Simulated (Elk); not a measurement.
**YN under changes of volume**

One of the cells (18.567 Å³/atom); the others are scaled copies at fixed shape and fractional positions:

```
Y N
1.0
     0.00000    2.64799    2.64799
     2.64799    0.00000    2.64799
     2.64799    2.64799    0.00000
Y N
1 1
Direct
  0.00000 0.00000 0.00000
  0.25000 0.25000 0.25000
```

The cell comes from a database or a generator and needn't be the stable form of this composition.

* Program: Elk 11.2.3 (patched build)
* Functional: LDA
* Potentials or basis: APW+lo converged
* rgkmax: 10
* k mesh: 9 × 9 × 9
* Occupations: fermi-dirac, width 0.05 eV
* Spin: no spin polarisation

```tsv
volume (Å³/atom)	energy over the lowest point (meV/atom)	gap on the mesh (eV)
17.453	0.00	2.17
17.825	3.38	2.12
18.196	12.36	2.06
18.567	?	?
18.939	44.96	1.97
19.310	67.66	1.92
19.681	94.03	1.87
```

Question: What does the run at 18.567 Å³/atom give?

Answer: Energy over the lowest point 26.39 meV/atom; gap on the mesh 2.02 eV.

Worked out: A Birch-Murnaghan fit of order 3 (a polynomial in V^(-2/3)) to the other rows has its minimum at 17.43 Å³/atom, just outside them, with B0 = V·E''(V) = 126 GPa and B' = 3.8. It gives 26.36 meV/atom at 18.567 Å³/atom, against the run's 26.39. A straight line through the other rows of the gap, of slope -2.48 eV per unit of ln V, gives 2.02 eV, against the run's 2.02.

Energies are extrapolated to zero smearing.

Caveats: an odd mesh through Γ misses points on the zone boundary, where band edges often lie. Spin-orbit coupling on Y is left out.

Time and hardware: 7 timed runs behind this (LDA equation of state; inputs of 2 atoms) took 3.6 to 4.1 min of wall time each (median 3.9 min), on 2 threads of Arm Neoverse V1. Launch command: `OMP_NUM_THREADS=2 elk`. The hosts were shared with other jobs, which can slow a run.
